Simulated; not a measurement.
Al2O3:

```
CELL_PARAMETERS angstrom
4.83556 -2.75217 0.00000
4.83556 2.75217 0.00000
0.00000 0.00000 4.92453
ATOMIC_POSITIONS crystal
Al 0.00767 0.32864 0.93177
Al 0.67136 0.99233 0.93177
Al 0.32864 0.00767 0.43177
Al 0.99233 0.67136 0.43177
O 0.21910 0.78090 0.48915
O 0.10106 0.34116 0.58752
O 0.65884 0.89894 0.58752
O 0.34116 0.10106 0.08752
O 0.89894 0.65884 0.08752
O 0.78090 0.21910 0.98915
```

Measurements of this composition are mostly on another form, of space group No. 167.

| Quantity | Value |
| --- | --- |
| Program | unnamed code |
| Task | single point |
| Functional | PBE |
| Potentials or basis | built-in PAW |
| Cutoff | 420 eV (not typed: the program's choice for these potentials) |
| k mesh | 6 × 6 × 6 |
| Occupations | fermi-dirac, width 0.05 eV |
| Spin | no spin polarisation |

On this cell: pressure 4.6 GPa; largest force 0.172 eV/Å; band gap on the k mesh 4.35 eV, direct.

The same run follows on a disturbed copy (atoms moved at random, drawn with an rms of 0.05 Å):

```xyz
10
Lattice="4.8356 -2.7522 0.0000 4.8356 2.7522 0.0000 0.0000 0.0000 4.9245" Properties=species:S:1:pos:R:3 pbc="T T T"
Al    1.5564    0.8761    4.5628
Al    8.0638    0.9139    4.5804
Al    1.6388   -0.8914    2.1403
Al    8.0893   -0.8580    2.1028
O     4.8561    1.5194    2.3969
O     2.1666    0.6272    2.8761
O     7.5452    0.6807    2.8368
O     2.1268   -0.6829    0.4385
O     7.4672   -0.6658    0.4192
O     4.8292   -1.5089    4.8360
```

**Question.** What does the disturbed cell give?

**Answer.** The energy moves by +21.1 meV/atom; pressure 5.2 GPa; largest force 2.456 eV/Å; band gap on the k mesh 4.48 eV, direct.

Forces on the atoms (eV/Å):
```
Al   2.399 -0.502 -0.160
Al  -1.487 -0.736 -0.394
Al  -0.076  0.207 -0.766
Al  -1.040 -0.671 -0.175
O   -0.162 -0.060  0.211
O    0.047  0.891  0.426
O    0.805 -0.575  1.108
O   -0.276  0.580 -0.544
O    0.723  0.490 -0.117
O   -0.935  0.376  0.410
```

Stress tensor (GPa, compression positive):
```
 9.98 -1.99  0.17
-1.99  3.36  1.02
 0.17  1.02  2.27
```

A k mesh can miss the band edges.

Timing: of two timed runs behind this (PBE single point; inputs of 10 atoms), the shorter needed 9 s of wall time and the longer 17 s, on 4 threads of Arm Neoverse V1. Launch command: `dft run input.yaml --threads 4 --pin off --max-ram 11264MiB --backend cpu --events-out ev --progress --plain --runs-dir out`. The hosts were shared with other jobs. The program was a development build.
